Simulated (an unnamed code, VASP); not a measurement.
TiSe2: VASP and the unnamed code over several settings

```
Se Ti
1.0
     3.55942    0.00000    0.00000
    -1.77971    3.08255    0.00000
     0.00000    0.00000    6.04376
Se Ti
2 1
Direct
  0.66667 0.33333 0.74480
  0.33333 0.66667 0.25520
  0.00000 0.00000 0.00000
```

Change from the starting cell: volume scaled by 1.02.

Single points on this cell with VASP 6.6.1 and the unnamed code. Each row is one pair of runs. Alike in all rows: spin: off; k mesh: 9 × 9 × 5; smearing: fermi-dirac, width 0.05 eV; VASP's potentials, cutoff: VASP PAW PBE potentials, release 64 (Se, Ti_sv), 520 eV.

| level | unnamed code's potentials, cutoff | gap on the k mesh at the Fermi level (eV), VASP | gap on the k mesh at the Fermi level (eV), the unnamed code | pressure (GPa), VASP | pressure (GPa), the unnamed code | largest component of the traceless stress (GPa), VASP | largest component of the traceless stress (GPa), the unnamed code |
| --- | --- | --- | --- | --- | --- | --- | --- |
| PBE | unnamed-code PAW, 420 eV | none | none | -0.1 | -0.2 | 0.77 | 0.76 |
| PBE | JTH PAW, 1230 eV | none | none | -0.1 | -0.1 | 0.77 | 0.76 |
| PBE | PseudoDojo standard (PBE files), 1170 eV | none | none | -0.1 | -0.2 | 0.77 | 0.71 |
| PBEsol | unnamed-code PAW, 420 eV | none | none | -3.7 | -3.8 | 0.90 | 0.89 |

Pressure (GPa): the two programs differ by at most 0.14; largest component of the traceless stress (GPa): the two programs differ by at most 0.055.

A gap of «none» marks a metal or a gap that the smearing closes.

Caveats: this functional lacks dispersion, which binds the layers, so the pressure and a relaxed spacing across them are unreliable (some rows); the PAW data sets were made with another functional, which shifts forces and pressure a little (VASP); the PAW data sets come from PBE, with cores solved anew for the run's functional, which leaves a small shift of forces and pressure (unnamed code).

Wall times: PBEsol single point in the unnamed code, 2.7 s on 2 threads; PBE single point in the unnamed code (3 runs), 4 to 8.3 s each on 1 to 2 threads. They ran on various AMD EPYC, Arm Neoverse and Intel Xeon processors. The times give a sense of scale, and aren't a controlled comparison. The hosts were shared with other jobs. The unnamed code was a development build.
